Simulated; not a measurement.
Two-dimensional strain map in CsCl

Level of theory: DFT LDA, scalar-relativistic, plane waves, PAW. Cutoff 420 eV, Γ-centred 6×6×6 k-points, Gaussian smearing of 0.05 eV. Spin–orbit coupling is left out, which matters for the heavy elements here. No spin polarisation. Energies are free energies at this smearing, counted from the undisturbed cell; pressure is positive in compression.

The starting cell (as given, not relaxed at this level; it stands at -1.7 GPa; this rock-salt form isn't the usual structure):

```
Cs Cl
1.0
     0.00000    3.51000    3.51000
     3.51000    0.00000    3.51000
     3.51000    3.51000    0.00000
Cs Cl
1 1
Direct
  0.00000 0.00000 0.00000
  0.50000 0.50000 0.50000
```

The cell is strained by p along both x and y and by q along z, fractional coordinates fixed. Points are written (p, q).

Energy above the undisturbed cell in meV/atom (a dash: not computed):

```
 p \ q  -0.080  -0.040  0.000  0.040  0.080
-0.080    11.6    -5.1   -1.6   12.5   31.3
-0.040   -19.3   -30.9  -22.8   -4.7   17.8
 0.000    -6.0   -12.6    0.0   22.3   48.4
 0.040    31.2    29.4   46.5   72.8  102.7
 0.080    79.6    82.5  103.9  134.3  167.9
```

Pressure in GPa:

```csv
p \ q,-0.080,-0.040,0.000,0.040,0.080
-0.080,3.4,2.2,1.4,0.9,0.7
-0.040,1.0,0.0,-0.6,-1.0,-1.2
0.000,-0.3,-1.2,-1.7,-2.0,-2.1
0.040,-1.0,-1.8,-2.2,-2.5,-2.6
0.080,-1.3,-2.0,-2.4,-2.6,-2.7
```

Gap on the k-mesh in eV:

```
 p \ q  -0.080  -0.040  0.000  0.040  0.080
-0.080    4.55    4.62   4.59   4.42   4.27
-0.040    4.64    4.73   4.59   4.45   4.31
 0.000    4.36    4.47   4.47   4.34   4.23
 0.040    4.13    4.23   4.24   4.18   4.07
 0.080    3.93    4.02   4.02   3.98   3.91
```

Run times: 25 of the runs behind this (LDA single point; inputs of 2 atoms) needed 1.1 to 2.8 s of wall time each (median 1.9 s), on one thread of Arm Neoverse N1 or Arm Neoverse V2. Launch command: `dft run input.yaml --threads 1 --pin off --max-ram 2560MiB --backend cpu --events-out ev --progress --plain --runs-dir out`. The hosts were shared, and the program was a development build.
